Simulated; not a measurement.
# Nb2O5 (C2): relaxation of cell and atoms with PBEsol

Aim: the relaxation of cell and atoms of Nb2O5 with PBEsol.

Program: an electronic-structure code. These are calculated values, not measurements. Logs are shortened: lines on timing, memory, paths and dates and some standing lists are left out, and cuts for length are marked.

## 1. The structure

The structure is monoclinic, space group C2 (No. 5). Conventional cell: a = 6.182 Å, b = 5.253 Å, c = 5.845 Å, α = 90.00°, β = 118.62°, γ = 90.00°. Around Nb (site symmetry 1) lie 5 O at 1.90 to 2.17 Å. O (site symmetry 1) has 2 Nb at 1.94 to 2.07 Å as nearest neighbours. Around O (site symmetry 1) lie 2 Nb at 1.90 to 2.04 Å. O (site symmetry 2) is surrounded by 4 Nb at 2.17 to 2.41 Å and 2 O at 2.36 Å.

The cell comes from a database or a generator and needn't be the stable form of this composition.

## 2. Relaxation of cell and atoms, PBEsol

Input file input.yaml:

```yaml
crystal:
  lattice:
    - [3.091102, -2.626306, 0.0]
    - [3.091102, 2.626306, 0.0]
    - [-2.800159, 0.0, 5.130743]
  atoms:
    - { symbol: Nb, position: [0.150302, 0.229092, 0.295059] }
    - { symbol: Nb, position: [0.770908, 0.849698, 0.704941] }
    - { symbol: O, position: [0.362684, 0.791066, 0.353734] }
    - { symbol: O, position: [0.762114, 0.88408, 0.036049] }
    - { symbol: O, position: [0.11592, 0.237886, 0.963951] }
    - { symbol: O, position: [0.208934, 0.637316, 0.646266] }
    - { symbol: O, position: [0.71714, 0.28286, 0.5] }
hamiltonian:
  xc: pbesol
  pseudopotentials: { kind: paw }
kpoints:
  mp_grid: { grid: [5, 5, 4] }
scf:
  occupations: { method: fermi_dirac, width: 0.05 }
output:
  forces: true
  stress: true
  eigenvalues: true
relax:
  f_tol: 0.01
  max_steps: 40
  cell: { stress_tol: 0.05 }
```

Potentials or basis: built-in PAW.

On the command line:

```bash
$ dft run input.yaml --threads 4 --pin off --max-ram 11264MiB --backend cpu --events-out ev --progress --plain --runs-dir out
```

The log of the run:

```text
Warning: RAYON_NUM_THREADS=4 ignored (pool sized by the plan → 4); use --threads N
Engine: dft, aarch64-unknown-linux-gnu
Pseudopotentials: kind: paw
Pseudopotential: Nb, paw, valence charge 13, recommended cutoff 420 eV (normal), Nb.paw
Pseudopotential: O, paw, valence charge 6, recommended cutoff 420 eV (normal), O.paw
Functional definition: PBEsol
  exchange = pbesol_x
  correlation = pbesol_c
Crystal: 7 atoms, lattice volume = 83.305 Å³
Basis set: ecut = 420 eV, 1649 PW (Γ), exchange–correlation on 60×60×80 points (8 copies of the dense FFT grid, shifted against one another)
Bands: 35, of which v1, the nominal top of the filled ones, is band 28 counted from 1 (27 counted from 0)
Symmetry: 2 space group operations
Space group: C2 (ITA 5), of the structure as read, at distance tolerance 4.4e-5 Å
k-points: 33 of 100 (time reversal used)
Non-local potential: Nb, projectors of the file, l = 0: 3, l = 1: 2, l = 2: 2, l = 3: 1
Non-local potential: O, projectors of the file, l = 0: 2, l = 1: 2, l = 2: 1
PAW form: soft (Blöchl's): semilocal exchange-correlation on the pseudo side does not see the compensation charge
PAW frozen core: Nb, regenerated for the run's functional, and the local potential with it (the file was generated under x = pbe(κ = 0.804, μ = 0.2195149727645171), c = pbe(β = 0.06672455060314922))
PAW frozen core: O, regenerated for the run's functional, and the local potential with it (the file was generated under x = pbe(κ = 0.804, μ = 0.2195149727645171), c = pbe(β = 0.06672455060314922))
PAW one-centre angular grid: Nb, 590 points (default); XC on 64 Gauss nodes
PAW one-centre angular grid: O, 110 points (default); XC on 64 Gauss nodes
Initial density: superposition of atomic densities (neutral atoms: chi_scale 0, normalization atom), corrected by the library's trained network
Initial wavefunctions: pseudopotential atomic-orbital guess
Functional: x = pbesol(κ = 0.804, μ = 0.12345679012345678), c = pbesol(β = 0.046)
SCF iter   1: F=—  HF=-11798.932953 eV  |F-HF|=—  |Δ(HF+E_count)|=         —  Δρ=2.09e-2  dr2=3.38e-1  ethr=1.77e-3  ⟨swp⟩=6.0  Hψ=4790  notcnv=0
preconditioner: auto → Resta (q_TF=auto, 2.554 Å⁻¹)  ε∞=7.5  [insulator: Δε(μ)=1.730 eV  Ē_g=10.072 eV  σ=0.050 eV  W_gap=1.00  n_scr=28 (ndim 8)  ℏωp=25.7 eV  f_vac=0.060  D(μ)=0.00/eV (n_scr^D=0)  ε∞_Penn≈7.5]
SCF iter   2: F=—  HF=-11798.886289 eV  |F-HF|=—  |Δ(HF+E_count)|=   4.67e-2  Δρ=9.49e-3  dr2=6.71e-2  ethr=6.03e-4  ⟨swp⟩=2.1  Hψ=1989  notcnv=0  defer=54
SCF iter   3: F=—  HF=-11798.875306 eV  |F-HF|=—  |Δ(HF+E_count)|=   1.10e-2  Δρ=2.98e-3  dr2=3.58e-3  ethr=1.20e-4  ⟨swp⟩=2.0  Hψ=1773  notcnv=0  defer=54
SCF iter   4: F=—  HF=-11798.875868 eV  |F-HF|=—  |Δ(HF+E_count)|=   5.63e-4  Δρ=6.44e-4  dr2=3.27e-4  ethr=6.39e-6  ⟨swp⟩=2.0  Hψ=1914  notcnv=0  defer=54
SCF iter   5: F=—  HF=-11798.875858 eV  |F-HF|=—  |Δ(HF+E_count)|=   1.02e-5  Δρ=3.35e-4  dr2=1.04e-4  ethr=5.84e-7  ⟨swp⟩=2.0  Hψ=1677  notcnv=0  defer=54
SCF iter   6: F=—  HF=-11798.875861 eV  |F-HF|=—  |Δ(HF+E_count)|=   3.06e-6  Δρ=8.25e-5  dr2=6.75e-6  ethr=1.87e-7  ⟨swp⟩=2.0  Hψ=1575  notcnv=0  defer=54
[... 162 lines left out ...]
--- Per-component energies (eV) ---
  E_band       = -276.053843
  E_kinetic    = 1661.383173
  E_local      = -3483.746267  (includes V_loc(G=0)·N_el)
  E_nonlocal   = 475.590691
  E_hartree    = 1177.017652
  E_xc         = -713.015880
  E_vxc        = -892.096799  (∫ρ·V_xc dr)
  E_paw        = -6793.347102  (= ΣΔE_a)
  E_vpaw       = -391.231852  (= ΣTr[D̂ρ^β])
  E_aug_tail   = 0.012152  (compensation charges beyond the density's cutoff)
  E_ewald      = -4123.503177
  E_core_change = 0.553857  (= ΣΔE_core)
  E_smearing   = -0.000000  (= −TS)
  E_closure    = 0.000000  (closes the sum)
  Σ components = -11799.054902   (vs F -11799.054902, Δ=0.00e0)
--- Forces (eV/Å), atoms counted from 1 ---
  atom   1  Nb     0.00050850    -0.00046116     0.00554326
  atom   2  Nb    -0.00050850    -0.00046116    -0.00554326
  atom   3  O      0.00090437     0.00027051     0.00092104
  atom   4  O     -0.00089265    -0.00030139    -0.00011615
  atom   5  O      0.00089265    -0.00030139     0.00011615
  atom   6  O     -0.00090437     0.00027051    -0.00092104
  atom   7  O     -0.00000000     0.00097816     0.00000000
  max |Σ_I F_I| component: 5.93e-6 eV/Å
--- Stress (GPa, compression-positive) ---
       -0.001302      -0.000000       0.005167
       -0.000000      -0.024428      -0.000000
        0.005167      -0.000000      -0.004622
  P = ⅓ Tr σ = -0.0101 GPa (-0.101 kbar)
--- Band table (eV; the first three rows and the last of 33) ---
  k-point 0: bands = ["-44.7137", "-44.6454", "-21.3492", "-20.9878", "-20.8214", "-20.8170", "-20.7324", "-20.6078", "-8.3852", "-6.4702", "-6.4186", "-5.9787", "-5.8565", "4.4095", "4.6631", "5.0804", "5.6051", "6.6211", "6.7141", "6.8540", "7.7164", "7.7268", "8.0279", "8.4824", "8.5869", "8.9751", "9.4271", "10.5108", "13.5163", "13.8491", "14.0367", "14.5287", "14.8679", "15.6128", "15.9563"]
  k-point 1: bands = ["-44.7038", "-44.6555", "-21.2683", "-20.9970", "-20.8864", "-20.7646", "-20.7402", "-20.6696", "-8.1674", "-6.5298", "-6.4459", "-6.2041", "-5.8186", "4.4502", "4.8345", "4.9330", "5.8601", "6.2719", "6.6489", "6.9760", "7.3939", "7.6472", "8.4093", "8.5742", "8.7344", "8.9789", "9.5445", "10.2615", "13.4535", "13.7462", "14.3114", "14.8707", "14.9313", "15.3519", "15.9283"]
  k-point 2: bands = ["-44.6798", "-44.6796", "-21.1372", "-21.0004", "-20.9598", "-20.8183", "-20.7267", "-20.6938", "-7.8645", "-6.7323", "-6.4741", "-6.3630", "-5.7874", "4.5725", "4.8363", "5.0032", "5.7132", "6.1696", "6.6273", "7.0407", "7.2192", "8.0877", "8.1998", "8.6071", "8.7883", "9.3644", "9.6332", "9.6772", "13.8034", "14.0254", "14.0653", "14.6840", "15.0327", "15.4047", "16.0843"]
  k-point 32: bands = ["-44.6953", "-44.6550", "-21.2540", "-21.1030", "-20.9586", "-20.8417", "-20.7217", "-20.7181", "-7.0038", "-6.5741", "-6.5255", "-6.2763", "-5.9491", "4.4816", "4.5740", "5.4484", "5.5957", "6.1303", "6.6597", "6.9339", "7.2797", "7.7319", "8.2860", "8.6698", "8.7059", "9.3268", "9.8568", "10.0663", "12.7987", "13.1080", "13.3826", "14.2990", "15.0387", "15.5761", "16.0786"]
--- Relaxed structure (11 steps of the walk, 11 accepted, 3 SCFs on fresh bases) ---
  F+E_penalty+E_count = -11799.05490241 eV   max|allowed force component| = 5.543e-3 eV/Å   (the final SCF, on the basis selected at the relaxed cell)
  cell:  # Å, volume = 77.0871 Å³
    - [2.9798970826333075, -2.5446909212042024, 0.008067252724034394]
    - [2.9798970826333075, 2.5446909212042024, 0.008067252724034383]
    - [-2.6860306242130894, -1.2227323786379726e-17, 5.075676029151922]
  atoms:
    - { symbol: Nb, position: [0.14861334868101103, 0.23379453021051244, 0.2925614055782285] }
    - { symbol: Nb, position: [0.7662054697894873, 0.8513866513189887, 0.7074385944217713] }
    - { symbol: O, position: [0.3624440528259407, 0.781784834233247, 0.3490693754256457] }
    - { symbol: O, position: [0.7574339137101834, 0.8878884349370363, 0.040421947581399706] }
    - { symbol: O, position: [0.11211156506296321, 0.24256608628981619, 0.9595780524186003] }
    - { symbol: O, position: [0.21821516576675304, 0.6375559471740593, 0.6509306245743541] }
    - { symbol: O, position: [0.7229784841636604, 0.2770215158363394, 0.4999999999999999] }
```

It took 32 s on 4 threads of Arm Neoverse V2, shared host; peak memory 0.41 GiB.

What came out:

| Quantity | Value |
| --- | --- |
| Free energy | -11799.0549 eV |
| Relaxed volume | 11.01 Å³/atom |
| Relaxed cell | a = 3.919 Å, b = 3.919 Å, c = 5.743 Å, α = 110.72°, β = 110.72°, γ = 80.99° |
| Space group after relaxing (to 0.05 Å) | C2 (No. 5) |
| Energy gained by relaxing | 25.6 meV/atom |
| Ionic steps | 14 |
| Pressure after relaxing | 0.0 GPa |
| Largest force after relaxing | 0.006 eV/Å |
| Band gap on the k mesh | 2.00 eV, indirect (least direct gap 2.55 eV) |

Forces on the atoms (eV/Å):
```
Nb   0.001  0.000  0.006
Nb  -0.001  0.000 -0.006
O    0.001  0.000  0.001
O   -0.001  0.000  0.000
O    0.001  0.000  0.000
O   -0.001  0.000 -0.001
O    0.000  0.001  0.000
```

Step by step:
```tsv
step	energy change (eV)	largest force (eV/Å)	volume (Å³)
1	0.0000	0.8970	83.30
2	-0.1793	0.2796	77.67
3	-0.1854	0.2132	78.57
4	-0.1893	0.0722	78.46
5	-0.1947	0.0638	77.84
6	-0.1959	0.0204	77.73
7	-0.1965	0.0153	77.64
8	-0.1964	0.0037	77.66
9	-0.1778	0.0045	77.66
10	-0.1813	0.0098	77.12
11	-0.1812	0.0046	77.15
12	-0.1790	0.0046	77.15
13	-0.1793	0.0056	77.09
14	-0.1790	0.0056	77.09
```

Final structure:
```
CELL_PARAMETERS angstrom
2.97990 -2.54469 0.00807
2.97990 2.54469 0.00807
-2.68603 0.00000 5.07568
ATOMIC_POSITIONS crystal
Nb 0.14861 0.23379 0.29256
Nb 0.76621 0.85139 0.70744
O 0.36244 0.78178 0.34907
O 0.75743 0.88789 0.04042
O 0.11211 0.24257 0.95958
O 0.21822 0.63756 0.65093
O 0.72298 0.27702 0.50000
```

Caveat: odd divisions of the mesh miss points on the zone boundary, where band edges often lie, so the gap on the mesh can be too wide; the plane-wave basis is chosen anew once the cell has moved, so the energies of steps on either side of that aren't comparable; the pressure holds a Pulay correction of +0.8 GPa for the finite cutoff; the PAW data sets come from PBE, with cores solved anew for the run's functional, which leaves a small shift of forces and pressure.
